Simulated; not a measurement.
SiO2 with nitrogen replacing O — gradients around a point defect

Defect: nitrogen replacing O, cell charge -1, 24 atoms; a supercell of SiO2 (space group Ima2) built from a COD entry (perhaps calculated rather than measured), with all atoms left at the host's positions.

```
CELL_PARAMETERS angstrom
-5.10850 3.97895 2.47825
10.21700 -7.95790 4.95650
5.10850 3.97895 -2.47825
ATOMIC_POSITIONS crystal
Si 0.85660 0.30091 0.45843
Si 0.85660 0.80092 0.45843
Si 0.14340 0.19909 0.54157
Si 0.14340 0.69908 0.54157
Si 0.85660 0.44909 0.75477
Si 0.85660 0.94908 0.75477
Si 0.14340 0.05092 0.24523
Si 0.14340 0.55092 0.24523
O 0.87536 0.38205 0.26992
O 0.87536 0.88205 0.26992
O 0.49418 0.30272 0.73008
O 0.49418 0.80272 0.73008
O 0.87536 0.05272 0.61126
O 0.87536 0.55272 0.61126
O 0.49418 0.13205 0.38874
O 0.49418 0.63205 0.38874
N 0.96610 0.39578 0.67453
O 0.96610 0.89579 0.67453
O 0.11704 0.14578 0.32547
O 0.11704 0.64579 0.32547
O 0.09431 0.29716 0.50000
O 0.09431 0.79715 0.50000
O 0.09431 0.04716 0.00000
O 0.09431 0.54715 0.00000
```

Atom numbers follow the list; atoms alike are taken as one site, whose name carries the number of the first.

The defect sits at fractional position (0.9661, 0.3958, 0.6745).

All values are calculated (DFT, PBE, plane waves and PAW, scalar-relativistic, 420 eV cutoff, Γ-centred 4×2×3 k-points, Fermi–Dirac smearing 0.01 eV, cell charge -1), not measured.

C_Q = eQV_zz/h, which is 24.18 MHz for Q = 1 b and V_zz = 10²¹ V/m²; η = (V_xx − V_yy)/V_zz.

Moments used: Q(14N) = 20.44 mb; Q(17O) = -25.58 mb. A dash for C_Q marks nuclei without such a moment.

The last gradient column comes from a run on the pure host: its own cell of 12 atoms at the same lattice, PBE, 6×6×6 k-points, atoms as given. Small differences can come from the two k-meshes. The host run has forces up to 0.4 eV/Å, so its positions are off equilibrium and its gradients hang on them.

Q: List the sites by distance from the defect with their parameters.

A: The run is not spin-polarised.

| site | atoms alike | distance (Å) | to the next image (Å) | V_zz (10²¹ V/m²) | η | C_Q (MHz) | V_zz (η) in the pure host |
| --- | --- | --- | --- | --- | --- | --- | --- |
| N | 1 | 0.00 | 6.93 | 2.64 | 0.24 | 1.30 | O 8.92 (0.27) |
| Si1 | 1 | 1.62 | 5.65 | -4.15 | 0.02 | – | 0.71 (0.89) |
| Si5 | 1 | 1.62 | 5.47 | -4.14 | 0.08 | – | 0.71 (0.89) |
| O21 | 1 | 2.64 | 4.78 | 8.92 | 0.30 | -5.52 | 9.52 (0.18) |
| O24 | 1 | 2.64 | 5.04 | 9.12 | 0.25 | -5.64 | 9.52 (0.18) |
| O11 | 1 | 2.65 | 4.61 | 8.71 | 0.41 | -5.39 | 8.80 (0.34) |
| O15 | 1 | 2.65 | 6.22 | 8.60 | 0.40 | -5.32 | 8.80 (0.34) |
| O9 | 1 | 2.65 | 4.35 | 9.06 | 0.34 | -5.60 | 8.80 (0.34) |
| O14 | 1 | 2.65 | 5.10 | 9.11 | 0.31 | -5.64 | 8.80 (0.34) |
| Si4 | 1 | 3.53 | 6.21 | 0.90 | 0.08 | – | 0.71 (0.89) |
| Si8 | 1 | 3.53 | 4.00 | 1.00 | 0.71 | – | 0.71 (0.89) |
| O19 | 1 | 3.72 | 5.25 | 8.83 | 0.29 | -5.46 | 8.92 (0.27) |
| Si2 | 1 | 5.02 | 5.41 | 0.75 | 0.48 | – | 0.71 (0.89) |
| O22 | 1 | 5.04 | 5.38 | 9.56 | 0.12 | -5.91 | 9.52 (0.18) |

The nearest sites are listed, then the nearest (where missing) and the farthest of each element: 14 of 24 sites, with |V_zz| up to 9.36 on the others.

Against the pure host, among the host's own atoms, the gradient tensor moves most on Si1 at 1.62 Å, by 4.07 along its most changed direction (V_zz from 0.71 to -4.15, now along another axis); on O22, the farthest listed (5.04 Å), it moves by 0.40. On Si1 and Si5 the largest value lies along another axis than in the host, so the two V_zz can't be compared directly.

The impurity has 2 Si at 1.62 Å, angle 138°.

The defect repeats with the cell of 24 atoms, so it feels its images. Si2 and O22 lie about as near to a second image as to the first, so V_zz and η there (zeros too) aren't those beside a lone defect. The shape of the repeated cell lowers the symmetry of the defect's site from m to 1, so η and the spread among like neighbours partly reflect the cell. A uniform background compensates the cell's charge. The neighbours have not yet relaxed around the defect (largest force 3.0 eV/Å), and relaxing can change the values around it severalfold.

Run times: of two timed runs behind this (inputs of 12 to 24 atoms), the shorter took 77 s of wall time and the longer 96 s, on one thread of Arm Neoverse N1 or Arm Neoverse V2. Launch command: `dft run input.yaml --threads 1 --pin off --max-ram 3072MiB --backend cpu --events-out ev --progress --plain --runs-dir out`. The machines were shared with other jobs. The program was a development build.
